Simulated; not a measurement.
# TiSi2 under changes of volume

One of the cells (14.162 Å³/atom); the others are scaled copies at fixed shape and fractional positions:

```
CELL_PARAMETERS angstrom
-1.47287 1.71213 4.21208
1.47287 -1.71213 4.21208
1.47287 1.71213 -4.21208
ATOMIC_POSITIONS crystal
Ti 0.00000 0.00000 0.00000
Si 0.67008 0.67008 0.00000
Si 0.32992 0.32992 0.00000
```

The cell comes from a database or a generator and needn't be the stable form of this composition.

- Program: an electronic-structure code
- Functional: r2SCAN
- Potentials or basis: all-electron LAPW, scalar-relativistic
- Cutoff: 202 eV (chosen from the basis error)
- Basis error allowed: 0.002 eV/atom
- k mesh: 12 × 12 × 12
- Occupations: fermi-dirac, width 0.05 eV
- Spin: no spin polarisation

```csv
volume (Å³/atom),energy over the lowest point (meV/atom),pressure (GPa),largest force (eV/Å)
13.313,?,?,?
13.596,3.61,3.7,0.084
13.879,0.00,0.5,0.064
14.162,1.73,-2.4,0.044
14.446,8.34,-5.0,0.024
14.729,19.27,-7.3,0.005
15.012,34.04,-9.3,0.013
```

What does the run at 13.313 Å³/atom give?

Energy over the lowest point 13.22 meV/atom; pressure 7.3 GPa; largest force 0.104 eV/Å.

Worked out: A Birch-Murnaghan fit of order 3 (a polynomial in V^(-2/3)) to the other rows has its minimum at 13.92 Å³/atom with B0 = V·E''(V) = 147 GPa and B' = 4.4 at fixed shape and positions, which overstates the stiffness. It gives 13.24 meV/atom at 13.313 Å³/atom, against the run's 13.22, and -dE/dV = 7.3 GPa, against 7.3.

Energies are extrapolated to zero smearing.

Run times: 7 timed runs behind this (r2SCAN single point; inputs of 3 atoms) needed 27 to 32 s of wall time each (median 31 s), on 2 threads of AMD EPYC 7R43 (Zen 3). Launch command: `dft run input.yaml --threads 2 --pin off --max-ram 8192MiB --backend cpu --events-out ev --progress --plain --runs-dir out`. The hosts were shared, and the program was a development build.
